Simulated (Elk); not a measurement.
Pd: equation of state with PBEsol

Pd:

```
Pd
1.0
     0.00000    1.94650    1.94650
     1.94650    0.00000    1.94650
     1.94650    1.94650    0.00000
Pd
1
Cartesian
  0.0000 0.0000 0.0000
```

- Program: Elk 11.2.3 (patched build)
- Task: equation of state
- Functional: PBEsol
- Potentials or basis: APW+lo converged
- rgkmax: 10
- k mesh: 12 × 12 × 12
- Occupations: fermi-dirac, width 0.05 eV
- Spin: no spin polarisation
- Muffin-tin radii: Pd 2.44 bohr
- gmaxvr: 20
- lmaxapw: 10
- lmaxo: 8
- nrmtscf: 1.5
- nxlo: 2
- lorbcnd: yes
- nempty: 8
- epspot: 1e-06
- epsengy: 1e-05
- maxscl: 120
- tforce: yes

```yaml
Equilibrium_volume: 14.53 Å³/atom
Bulk_modulus: 205 GPa
Pressure_derivative_of_the_bulk_modulus: 5.7
```

Energy against volume, from the lowest point:
```tsv
volume (Å³/atom)	energy (meV/atom)
13.865	21.05
14.160	5.98
14.455	0.00
14.750	1.90
15.045	10.81
15.340	25.65
15.635	45.84
```

All runs of the series together: 100 s on 2 threads of Arm Neoverse V2, with other jobs on the host.
